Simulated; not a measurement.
NbC (Niobocarbide) under changes of volume

One of the cells (11.158 Å³/atom); the others are scaled copies at fixed shape and fractional positions:

```
Nb C
1.0
     0.00000    2.23455    2.23455
     2.23455    0.00000    2.23455
     2.23455    2.23455    0.00000
Nb C
1 1
Direct
  0.00000 0.00000 0.00000
  0.50000 0.50000 0.50000
```

- Program: an electronic-structure code
- Functional: HSE06
- Potentials or basis: built-in PAW
- Cutoff: 420 eV (not typed: the program's choice for these potentials)
- k mesh: 6 × 6 × 6
- Occupations: fermi-dirac, width 0.05 eV
- Spin: no spin polarisation

| volume (Å³/atom) | energy over the lowest point (meV/atom) | pressure (GPa) |
| --- | --- | --- |
| 10.488 | ? | ? |
| 10.711 | 8.89 | 10.1 |
| 10.934 | 0.00 | 2.7 |
| 11.158 | 0.97 | -3.9 |
| 11.381 | 10.64 | -9.8 |
| 11.604 | 28.13 | -15.2 |
| 11.827 | 52.78 | -20.1 |

What does the run at 10.488 Å³/atom give?

Energy over the lowest point 28.50 meV/atom; pressure 18.2 GPa.

Worked out: A Birch-Murnaghan fit of order 3 (a polynomial in V^(-2/3)) to the other rows has its minimum at 11.02 Å³/atom with B0 = V·E''(V) = 331 GPa and B' = 4.3. It gives 28.57 meV/atom at 10.488 Å³/atom, against the run's 28.50, and -dE/dV = 18.3 GPa, against 18.2.

Energies are extrapolated to zero smearing.

Caveats: all runs use coarse meshes; the PAW data sets come from PBE, with cores solved anew for the run's functional, which leaves a small shift of forces and pressure; the thresholds are loose for stress.

Cost: 7 timed runs behind this (HSE06 single point; inputs of 2 atoms) needed 10 to 14 s of wall time each (median 11 s), on one NVIDIA H100 GPU, with 2 threads of AMD EPYC 7R13 (Zen 3). The hosts were shared, so the times are rough. The program was a development build.
